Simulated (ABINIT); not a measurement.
# ZrS2 (P-3m1) in ABINIT: settings compared, part 3 of 3

ABINIT 10.8.3 (patched build).

## (6) Band structure, BP86

The input, run.abi:

```
ndtset 2

pp_dirpath "./"
pseudos "Zr.GGA_PBE-JTH.xml, S.GGA_PBE-JTH.xml"

acell 6.9757020403 6.9757020403 11.4159810467
rprim
     1.0000000000     0.0000000000     0.0000000000
    -0.5000000000     0.8660254038     0.0000000000
     0.0000000000     0.0000000000     1.0000000000
ntypat 2
znucl 40 16
natom 3
typat 1 2 2
xcart
     0.0000000000     0.0000000000     0.0000000000
    -0.0000000003     4.0274234510     2.7159757083
     3.4878510205     2.0137117252     8.7000053383

ecut 20.0
pawecutdg 40.0

ixc -106132

occopt 3
tsmear 0.05 eV

nstep 100

iomode 3
prtwf 0
prteig 0
prtebands 0
prtden1 1
prtvha1 1
prtvclmb1 1
prtpot1 1

kptopt1 1
ngkpt1 8 8 5
nshiftk1 1
shiftk1 0.0 0.0 0.0
nband1 16
tolvrs1 1.0e-9

iscf2 -2
getden2 1
nband2 22
nbdbuf2 4
tolwfr2 1.0e-11
kptopt2 -7
ndivsm2 8
prteig2 1
kptbounds2
     0.0000000000     0.0000000000     0.0000000000
     0.5000000000     0.0000000000     0.0000000000
     0.3333333333     0.3333333333     0.0000000000
     0.0000000000     0.0000000000     0.0000000000
     0.0000000000     0.0000000000     0.5000000000
     0.5000000000     0.0000000000     0.5000000000
     0.3333333333     0.3333333333     0.5000000000
     0.0000000000     0.0000000000     0.5000000000
```

Potentials or basis: JTH PAW PBE v2.0.

The run is started by

```console
$ abinit run.abi > log 2>&1
```

run.abo:

```text
.Version 10.8.3 of ABINIT
 DATASET    1 : space group P-3 m 1 (#164); Bravais hP (primitive hexag.)
================================================================================
 Values of the parameters that define the memory need for DATASET  1.
     intxc =       0    ionmov =       0      iscf =      17    lmnmax =      18
     lnmax =       6     mgfft =      48  mpssoang =       3    mqgrid =    3251
     natom =       3  nloc_mem =       2    nspden =       1   nspinor =       1
    nsppol =       1      nsym =      12    n1xccc =       1    ntypat =       2
    occopt =       3   xclevel =       2
       mpw =        2071          nfft =       43200          nkpt =          40
 PAW method is used; the additional fine FFT grid is defined by:
   mgfftf=        72    nfftf =    115200
================================================================================
================================================================================

 DATASET    2 : space group P-3 m 1 (#164); Bravais hP (primitive hexag.)
================================================================================
 Values of the parameters that define the memory need for DATASET  2.
     intxc =       0    ionmov =       0      iscf =      -2    lmnmax =      18
     lnmax =       6     mgfft =      48  mpssoang =       3    mqgrid =    3251
     natom =       3  nloc_mem =       2    nspden =       1   nspinor =       1
    nsppol =       1      nsym =      12    n1xccc =       1    ntypat =       2
    occopt =       3   xclevel =       2
       mpw =        2075          nfft =       43200          nkpt =          91
 PAW method is used; the additional fine FFT grid is defined by:
   mgfftf=        72    nfftf =    115200
================================================================================
================================================================================

--------------------------------------------------------------------------------
------------- Echo of variables that govern the present computation ------------
--------------------------------------------------------------------------------
 -outvars: echo values of preprocessed input variables --------
            acell      6.9757020403E+00  6.9757020403E+00  1.1415981047E+01 Bohr
              amu      9.12240000E+01  3.20660000E+01
             ecut      2.00000000E+01 Hartree
           getden1          0
           getden2          1
             iscf1         17
             iscf2         -2
                       outvar_i_n : Printing only first  50 k-points.
              ixc     -106132
           jdtset        1    2
                       outvar_i_n : Printing only first  50 k-points.
           kptopt1          1
           kptopt2         -7
         kptrlatt        8    0    0      0    8    0      0    0    5
          kptrlen1     5.58056163E+01
          kptrlen2     3.00000000E+01
            natom           3
            nband1         16
            nband2         22
           nbdbuf1          0
           nbdbuf2          4
           ndtset           2
           ndivsm1          0
           ndivsm2          8
            ngfft          30      30      48
          ngfftdg          40      40      72
             nkpt1         40
             nkpt2         91
            nstep         100
             nsym          12
           ntypat           2
           occopt           3
        pawecutdg      4.00000000E+01 Hartree
         pawxcdev           0
        prtebands           0
           prteig1          0
           prteig2          1
           prtpot1          1
           prtpot2          0
         prtvclmb1          1
[... 1000 lines left out ...]

--- !ResultsGS
iteration_state: {dtset: 2, }
comment   : Summary of ground state results
lattice_vectors:
- [  6.9757020,   0.0000000,   0.0000000, ]
- [ -3.4878510,   6.0411352,   0.0000000, ]
- [  0.0000000,   0.0000000,  11.4159810, ]
lattice_lengths: [   6.97570,    6.97570,   11.41598, ]
lattice_angles: [ 90.000,  90.000, 120.000, ] # degrees, (23, 13, 12)
lattice_volume:   4.8108267E+02
convergence: {deltae:  0.000E+00, res2:  0.000E+00, residm:  9.947E-12, diffor:  0.000E+00, }
etotal    :  -6.83593102E+01
entropy   :   0.00000000E+00
fermie    :   2.06987783E-01
cartesian_stress_tensor: null
pressure_GPa: null
xred      :
- [  0.0000E+00,   0.0000E+00,   0.0000E+00, Zr]
- [  3.3333E-01,   6.6667E-01,   2.3791E-01,  S]
- [  6.6667E-01,   3.3333E-01,   7.6209E-01,  S]
cartesian_forces: null
force_length_stats: {min: null, max: null, mean: null, }
...

 Integrated electronic density in atomic spheres:
 ------------------------------------------------
 Atom  Sphere_radius  Integrated_density
    1        2.22030          8.91815335
    2        1.90380          3.59993353
    3        1.90380          3.59993353

================================================================================

 ----iterations are completed or convergence reached----

 Mean square residual over all n,k,spin=   51.501E-13; max=  99.470E-13
 reduced coordinates (array xred) for    3 atoms
       0.000000000000      0.000000000000      0.000000000000
       0.333333333333      0.666666666667      0.237909970001
       0.666666666667      0.333333333333      0.762090029999

 cartesian coordinates (angstrom) at end:
    1      0.00000000000000     0.00000000000000     0.00000000000000
    2      0.00000000000000     2.13122070738770     1.43723244924992
    3      1.84569127363602     1.06561035369385     4.60384455666596
 length scales=  6.975702040300  6.975702040300 11.415981046700 bohr
              =  3.691382547272  3.691382547272  6.041077005916 angstroms
 Eigenvalues (hartree) for nkpt=  91  k points:
 kpt#   1, nband= 22, wtk=  1.00000, kpt=  0.0000  0.0000  0.0000 (reduced coord)
  -1.61439   -0.80724   -0.80209   -0.80209   -0.27427   -0.22328    0.03414    0.08645
   0.08645    0.18479    0.18479    0.18626    0.24572    0.24572    0.27630    0.37095
   0.37095    0.39920    0.40620    0.54001    0.54001    0.61888
 kpt#   2, nband= 22, wtk=  1.00000, kpt=  0.0333  0.0000  0.0000 (reduced coord)
  -1.61438   -0.80722   -0.80219   -0.80211   -0.27385   -0.22339    0.03470    0.08597
   0.08671    0.18163    0.18341    0.18657    0.24654    0.24730    0.27668    0.36856
   0.37073    0.40114    0.41026    0.53926    0.54157    0.61759
 kpt#   3, nband= 22, wtk=  1.00000, kpt=  0.0667  0.0000  0.0000 (reduced coord)
  -1.61436   -0.80715   -0.80249   -0.80217   -0.27261   -0.22371    0.03636    0.08465
   0.08750    0.17317    0.17972    0.18731    0.24818    0.25163    0.27795    0.36366
   0.37015    0.40678    0.42017    0.53732    0.54625    0.61311
 kpt#   4, nband= 22, wtk=  1.00000, kpt=  0.1000  0.0000  0.0000 (reduced coord)
  -1.61433   -0.80705   -0.80297   -0.80228   -0.27060   -0.22422    0.03908    0.08275
   0.08874    0.16132    0.17465    0.18797    0.24923    0.25767    0.28018    0.35910
   0.36948    0.41552    0.43309    0.53474    0.55377    0.60344
 kpt#   5, nband= 22, wtk=  1.00000, kpt=  0.1333  0.0000  0.0000 (reduced coord)
[... 333 lines left out ...]
   0.08959    0.14390    0.15976    0.17031    0.25132    0.25391    0.29552    0.36291
   0.37694    0.44359    0.47316    0.52420    0.53680    0.56256
 kpt#  89, nband= 22, wtk=  1.00000, kpt=  0.0392  0.0392  0.5000 (reduced coord)
  -1.61436   -0.80716   -0.80250   -0.80218   -0.26572   -0.23389    0.06892    0.08128
   0.08848    0.13718    0.17025    0.17600    0.24794    0.25001    0.29152    0.37112
   0.37950    0.43208    0.46784    0.52226    0.54121    0.55269
 kpt#  90, nband= 22, wtk=  1.00000, kpt=  0.0196  0.0196  0.5000 (reduced coord)
  -1.61438   -0.80723   -0.80219   -0.80211   -0.26697   -0.23378    0.06760    0.08567
   0.08773    0.13183    0.17814    0.17982    0.24561    0.24635    0.28892    0.37835
   0.38103    0.42335    0.46457    0.52000    0.54435    0.54718
 kpt#  91, nband= 22, wtk=  1.00000, kpt=  0.0000  0.0000  0.5000 (reduced coord)
  -1.61439   -0.80725   -0.80209   -0.80209   -0.26740   -0.23374    0.06715    0.08746
   0.08746    0.12970    0.18117    0.18117    0.24476    0.24476    0.28803    0.38153
   0.38153    0.41977    0.46348    0.51895    0.54550    0.54550

== END DATASET(S) ==============================================================
================================================================================

 -outvars: echo values of variables after computation  --------
            acell      6.9757020403E+00  6.9757020403E+00  1.1415981047E+01 Bohr
           etotal1    -6.8359310169E+01
            fcart1     1.0293425981E-28 -5.9429122609E-29 -0.0000000000E+00
                       4.1173703924E-28 -5.9429122609E-29  1.0989664206E-03
                      -5.1467129905E-28  1.1885824522E-28 -1.0989664206E-03
            rprim      1.0000000000E+00  0.0000000000E+00  0.0000000000E+00
                      -5.0000000000E-01  8.6602540380E-01  0.0000000000E+00
                       0.0000000000E+00  0.0000000000E+00  1.0000000000E+00
           strten1    -1.9194722715E-05 -1.9194722797E-05 -3.8166802067E-05
                       0.0000000000E+00  0.0000000000E+00  0.0000000000E+00
           xangst      0.0000000000E+00  0.0000000000E+00  0.0000000000E+00
                       1.0029664822E-17  2.1312207074E+00  1.4372324492E+00
                       1.8456912736E+00  1.0656103537E+00  4.6038445567E+00
             xred      0.0000000000E+00  0.0000000000E+00  0.0000000000E+00
                       3.3333333333E-01  6.6666666667E-01  2.3790997000E-01
                       6.6666666667E-01  3.3333333333E-01  7.6209003000E-01
 Calculation completed.
```

What came out:

```
Free energy                                           : -1860.1516 eV
Pressure                                              : 0.8 GPa
Largest force                                         : 0.057 eV/Å
Band gap on the k mesh                                : 1.04 eV, indirect (least direct gap 1.62 eV)
Band gap along the path                               : 1.02 eV, indirect (least direct gap 1.62 eV)
Valence electrons inside the program's atomic spheres : Zr 8.92; S 3.60
```

Forces on the atoms (eV/Å):
```
Zr   0.000  0.000  0.000
S    0.000  0.000  0.057
S    0.000  0.000 -0.057
```

Levels at the corners of the path, in eV from the valence-band top:
```
point  band 9  band 10  band 11  band 12  band 13  band 14  band 15  band 16
    Γ   -2.76    -0.09    -0.09    -0.05     1.57     1.57     2.40     4.98
    M   -2.44    -2.34    -1.65    -1.16     1.18     3.21     3.47     5.65
    K   -3.25    -1.96    -1.96    -1.41     2.18     3.16     3.16     4.96
    Γ   -2.76    -0.09    -0.09    -0.05     1.57     1.57     2.40     4.98
    A   -2.74    -1.59    -0.19    -0.19     1.54     1.54     2.72     5.27
    L   -2.56    -2.20    -0.97    -0.78     1.02     3.20     3.47     5.26
    H   -3.03    -1.84    -1.74    -1.74     2.27     2.91     2.91     5.48
    A   -2.74    -1.59    -0.19    -0.19     1.54     1.54     2.72     5.27
```

Caveat: the PAW data sets were made with another functional, which shifts forces and pressure a little.

## (7) The reference run

An earlier run on the cell as given: functional PBE; potentials or basis JTH PAW PBE v2.0; cutoff 544 eV; k mesh 8 × 8 × 5; occupations fermi-dirac, width 0.05 eV; no spin polarisation.

* Pressure: 0.3 GPa
* Largest force: 0.032 eV/Å
* Band gap on the k mesh: 1.05 eV, indirect (least direct gap 1.64 eV)
* Valence electrons inside the program's atomic spheres: Zr 8.91; S 3.60

## (8) The runs side by side

| task | level | potentials or basis | gap on the mesh (eV) | pressure (GPa) | largest force (eV/Å) |
| --- | --- | --- | --- | --- | --- |
| band structure | PBEsol | JTH PAW PBE v2.0 | 0.98 | -2.6 | 0.16 |
| band structure | SOGGA | JTH PAW PBE v2.0 | 0.97 | -3.4 | 0.21 |
| band structure | LDA | JTH PAW LDA v2.0 | 0.93 | -4.7 | 0.31 |
| band structure | AM05 | JTH PAW PBE v2.0 | 1.00 | -2.3 | 0.23 |
| band structure | BP86 | JTH PAW PBE v2.0 | 1.04 | 0.8 | 0.06 |
| single point | PBE | JTH PAW PBE v2.0 | 1.05 | 0.3 | 0.03 |

Alike in all rows: no spin polarisation; cell as given; k mesh 8 × 8 × 5; cutoff (eV) 544; smearing fermi-dirac 0.05 eV.

Caveats: the PAW data sets were made with another functional, which shifts forces and pressure a little (some runs); this functional lacks dispersion, which binds the layers, so the pressure and a relaxed spacing across them are unreliable (some runs); an odd mesh through Γ misses points on the zone boundary, where band edges often lie (some runs).

Total energies depend on the potentials used, so only differences within one code and one set of settings carry meaning.

## (9) How close it comes

Step 2. Against the measured gap of ZrS2, 1.68 eV (indirect; quoted in “Stress-Tuned Optical Transitions in Layered 1T-MX2 (M= Hf, Zr, Sn; X= S, Se) Crystals”, 2022, arxiv:2210.12074), the calculated 0.96 eV is off by -0.72 eV. Spin-orbit coupling on Zr is left out. The value is that of PBEsol, without temperature or zero-point motion. Semilocal functionals fall short of measured gaps as a rule. The cell is a database's relaxed one, not the measured one, which moves gaps too.

Step 3. Against the measured gap of ZrS2, 1.68 eV (indirect; quoted in “Stress-Tuned Optical Transitions in Layered 1T-MX2 (M= Hf, Zr, Sn; X= S, Se) Crystals”, 2022, arxiv:2210.12074), the calculated 0.95 eV is off by -0.73 eV. Spin-orbit coupling on Zr is left out. The value is that of SOGGA, without temperature or zero-point motion. The cell is a database's relaxed one, not the measured one, which moves gaps too.

Step 4. Measured gap of ZrS2: 1.68 eV (indirect; quoted in “Stress-Tuned Optical Transitions in Layered 1T-MX2 (M= Hf, Zr, Sn; X= S, Se) Crystals”, 2022, arxiv:2210.12074). This calculation gives 0.91 eV (-0.77 eV). Spin-orbit coupling on Zr is left out. The value is that of LDA, without temperature or zero-point motion. Semilocal functionals fall short of measured gaps as a rule. The cell is a database's relaxed one, not the measured one, which moves gaps too.

Step 5. Measured gap of ZrS2: 1.68 eV (indirect; quoted in “Stress-Tuned Optical Transitions in Layered 1T-MX2 (M= Hf, Zr, Sn; X= S, Se) Crystals”, 2022, arxiv:2210.12074). This calculation gives 0.98 eV (-0.70 eV). Spin-orbit coupling on Zr is left out. The value is that of AM05, without temperature or zero-point motion. Semilocal functionals fall short of measured gaps as a rule. The cell is a database's relaxed one, not the measured one, which moves gaps too.

Step 6. A measured gap of ZrS2 is 1.68 eV (indirect; quoted in “Stress-Tuned Optical Transitions in Layered 1T-MX2 (M= Hf, Zr, Sn; X= S, Se) Crystals”, 2022, arxiv:2210.12074); the calculated 1.02 eV misses it by -0.66 eV. Spin-orbit coupling on Zr is left out. The value is that of BP86, without temperature or zero-point motion. The cell is a database's relaxed one, not the measured one, which moves gaps too.
